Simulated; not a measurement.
## Structure relaxation of RbIO₃

Method: DFT PBEsol, scalar-relativistic, plane waves, PAW. Cutoff 420 eV, Γ-centred k mesh, Gaussian smearing, no spin polarisation in the final step.

The start is a database structure of RbIO₃, space group R3m (No. 160).

```yaml
crystal:
  lattice:
    - [3.18773, 1.84044, 2.62211]
    - [-3.18773, 1.84044, 2.62211]
    - [0.00000, -3.68087, 2.62211]
  atoms:
    - { symbol: Rb, position: [0.51564, 0.51564, 0.51564] }
    - { symbol: I, position: [0.00105, 0.00105, 0.00105] }
    - { symbol: O, position: [0.03653, 0.60194, 0.03653] }
    - { symbol: O, position: [0.03653, 0.03653, 0.60194] }
    - { symbol: O, position: [0.60194, 0.03653, 0.03653] }
```

Steps on the 6×6×6 mesh (5 atoms). 4 of 5 steps are shown, and the free energy counts from the last. Trial steps that were taken back and renewals of the plane-wave basis can be among the rows.

```tsv
step	ΔF (meV/atom)	V (Å³/atom)	P (GPa)	largest force component (eV/Å)
1	3.5	18.46	0.92	0.641
2	-0.4	18.07	0.66	0.372
3	-0.8	18.08	-0.15	0.123
5	0.0	18.06	-0.11	0.002
```

A final relaxation ran on a 6×6×6 mesh. The relaxed crystal, R3m (No. 160):

```cif
data_structure
_symmetry_space_group_name_H-M 'R3m:H'
_symmetry_Int_Tables_number 160
_cell_length_a 6.3095
_cell_length_b 6.3095
_cell_length_c 7.8318
_cell_angle_alpha 90.000
_cell_angle_beta 90.000
_cell_angle_gamma 120.000
_cell_volume 270.01
loop_
_atom_site_label
_atom_site_type_symbol
_atom_site_symmetry_multiplicity
_atom_site_Wyckoff_symbol
_atom_site_fract_x
_atom_site_fract_y
_atom_site_fract_z
_atom_site_occupancy
Rb1 Rb 3 a 0.33333 0.66667 0.18115 1
I1 I 3 a 0.33333 0.66667 0.66948 1
O1 O 9 b 0.14764 0.85236 0.89147 1
```

```json
{"Volume per atom": "18.00 Å³", "Density": "4.80 g/cm³", "Energy over the elements": "-1.002 eV/atom", "Gap on the 6×6×6 mesh": "2.47 eV"}
```

Energies over the elements count from the elements' standard structures at the same level (O₂ as a molecule), with no empirical corrections.

The final run used a 6×6×6 mesh on its 5-atom cell and 0.02 eV smearing. Spin–orbit coupling is left out.

A structure relaxed within its symmetry needn't be a true minimum.

Cost: 3 runs of about 1.5 core-minutes in all, on Intel Xeon Processor @ 2.70GHz (shared hosts).